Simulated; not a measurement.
NbAgO$_{3}$: what changed settings do

All trials start from this input:

```yaml
crystal:
  lattice:
    - [4.023986, 0.0, 0.0]
    - [0.0, 4.023986, 0.0]
    - [0.0, 0.0, 4.023986]
  atoms:
    - { symbol: Nb, position: [0.0, 0.0, 0.0] }
    - { symbol: Ag, position: [0.5, 0.5, 0.5] }
    - { symbol: O, position: [0.5, 0.0, 0.0] }
    - { symbol: O, position: [0.0, 0.5, 0.0] }
    - { symbol: O, position: [0.0, 0.0, 0.5] }
basis:
  ecutwfc: 420
kpoints:
  mp_grid: { grid: [4, 4, 4] }
hamiltonian:
  xc: pbe
scf:
  occupations: { method: gaussian, width: 0.1 }
output:
  forces: true
  stress: true
  eigenvalues: true
```

Command:

```bash
dft run input.yaml --threads 1 --pin off --max-ram 1331MiB --backend cpu --events-out ev --progress --plain --runs-dir out
```

The run converges in 6 SCF iterations on 10 irreducible k-points: pressure -4.26 GPa, gap on the sampled k-points 1.37 eV.

Settings here are deliberately varied, not converged. Each trial's input is given as a difference from the reference's; energies are extrapolated to zero smearing where there is one, and pressure is positive in compression. Charged cells sit in a uniform background, and their pressures hang on that convention.

Trial 1:

```diff
 crystal:
   atoms:
-    - { symbol: Nb, position: [0.0, 0.0, 0.0] }
+    - { symbol: Nb, position: [0.0, 0.0, 0.0], spin: 4.0 }
 hamiltonian:
-  xc: pbe
+  xc: lda
 scf:
+  lower_state_search: "off"
+  max_iter: 74
 output:
+  populations: true
+magnetization:
+  spin_polarized: true
```

What happens?

The run converges in 12 SCF iterations on 10 irreducible k-points: pressure -15.02 GPa, gap on the sampled k-points 1.29 eV, cell moment 0.00 μB. It warns that the starting moments were lost.

Trial 2:

```diff
 hamiltonian:
-  xc: pbe
+  xc: lda
+  dispersion: d3bjatm
 scf:
-  occupations: { method: gaussian, width: 0.1 }
+  occupations: { method: fixed }
+  mixing: { ndim: 6 }
+  max_iter: 60
```

What happens?

The run converges in 7 SCF iterations on 10 irreducible k-points: pressure -17.67 GPa, gap on the sampled k-points 1.29 eV. It warns that the dispersion damping is borrowed from another functional.

Trial 3:

```diff
 crystal:
+  symmetry: { tolerance: 0.001 }
 basis:
-  ecutwfc: 420
+  ecutwfc: 290
 scf:
-  occupations: { method: gaussian, width: 0.1 }
+  occupations: { method: explicit }
+  max_iter: 70
```

What happens?

The program refuses the input:

```text
Error: invalid value for `scf.occupations.values`: required for method: explicit
```

Next try, with these keys changed back:

```diff
 scf:
-  occupations: { method: explicit }
+  occupations: { method: gaussian, width: 0.1 }
```

The run converges in 7 SCF iterations on 10 irreducible k-points: energy 413 meV per atom above the reference, pressure -6.16 GPa, gap on the sampled k-points 1.31 eV. It warns that the cutoff lies under the recommended one, 420 eV for these potentials.

Trial 4:

```diff
 crystal:
+  symmetry: { detect: false }
 kpoints:
-  mp_grid: { grid: [4, 4, 4] }
+  mp_grid: { grid: [2, 2, 2] }
 hamiltonian:
+  dispersion: d3bj
+magnetization:
+  spin_polarized: true
+  initial_magnetization: 5.0
+  spin_locking: { lock_magnetization: hard }
```

What happens?

The run converges in 16 SCF iterations on 8 irreducible k-points: pressure 18.27 GPa, no gap, cell moment 5.00 μB. It warns that the SCF threshold is loose for the stress.

Trial 5:

```diff
+total_charge: 0.5
 output:
-  forces: true
-  stress: true
+  forces: false
+  stress: false
```

How does this run end?

The run converges in 9 SCF iterations on 10 irreducible k-points: no gap.

Trial 6:

```diff
 basis:
-  ecutwfc: 420
+  ecutwfc: 310
 kpoints:
-  mp_grid: { grid: [4, 4, 4] }
+  mp_grid: { kspacing: 0.51 }
 hamiltonian:
+  hubbard: { sites: [{ species: Nb, l: d, u: 6.7, j: 0.32 }] }
 scf:
+  max_iter: 60
+  lower_state_search: true
 output:
-  forces: true
+  forces: false
```

What happens?

The program refuses the input:

```text
Error: YAML parse error: error: line 22 column 3: unknown variant `true`, expected one of off, light, standard, full
```

Next try, with these keys changed back:

```diff
 scf:
-  lower_state_search: true
```

The run converges in 9 SCF iterations on 10 irreducible k-points: pressure -3.73 GPa, gap on the sampled k-points 1.57 eV. It warns that the cutoff lies under the recommended one, 420 eV for these potentials. Under a U the state reached may not be the lowest.

Wall time of the runs with 5 atoms in the input, where recorded: LDA+D3(BJ)+ATM single point, 2.8 s; PBE single point (3 runs), 2.6 to 3.5 s each; PBE+U single point, 4.6 s; LDA single point, 8.7 s; PBE+D3(BJ) single point, 9.6 s. They ran on one thread (processor not recorded). Each time covers all that its run computed. The program was a development build.
